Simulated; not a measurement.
The system is ThSi2.

```xyz
3
Lattice="3.9850 0.0000 0.0000 -1.9925 3.4511 0.0000 0.0000 0.0000 4.2200" Properties=species:S:1:pos:R:3 pbc="T T T"
Th    0.0000    0.0000    0.0000
Si    1.9925    1.1504    2.1100
Si    0.0000    2.3007    2.1100
```

Base run:

```yaml
Program: an electronic-structure code
Functional: LDA
Potentials_or_basis: built-in PAW
Cutoff: "420 eV (not typed: the program's choice for these potentials)"
k_mesh: 8 × 8 × 6
Occupations: fermi-dirac, width 0.05 eV
Spin: no spin polarisation
```

Its results: band gap on the k mesh none (metal or under the smearing width); pressure 1.4 GPa.

Q: After a change of settings the same cell gave: band gap on the k mesh none (metal or under the smearing width); pressure 5.4 GPa. Which change was it?
A. hubbard terms from none to Th f U = 4 eV; hubbard projectors from none to ortho-atomic (the default)
B. functional from LDA to PBE
C. hubbard terms from none to Th f U = 5 eV; hubbard projectors from none to ortho-atomic (the default)

A: C.

Caveats: spin-orbit coupling is left out, which moves the levels of the heavy elements; the PAW data sets come from PBE, with cores solved anew for the run's functional, which leaves a small shift of forces and pressure; the magnetic or orbital state may not be the lowest (some runs); U without spin polarisation on a metal has little footing (some runs); the U is typed as a test and isn't derived for this compound (some runs).

Wall times with 3 atoms in the input: LDA single point, 1.6 s; LDA+U single point (6 runs), 2.1 to 2.9 s each; PBE band structure, 2.7 s. They ran on 2 threads of Arm Neoverse V2. Launch command: `dft run input.yaml --threads 2 --pin off --max-ram 5632MiB --backend cpu --events-out ev --progress --plain --runs-dir out`. This isn't a like-for-like benchmark. The hosts were shared with other jobs. The program was a development build.
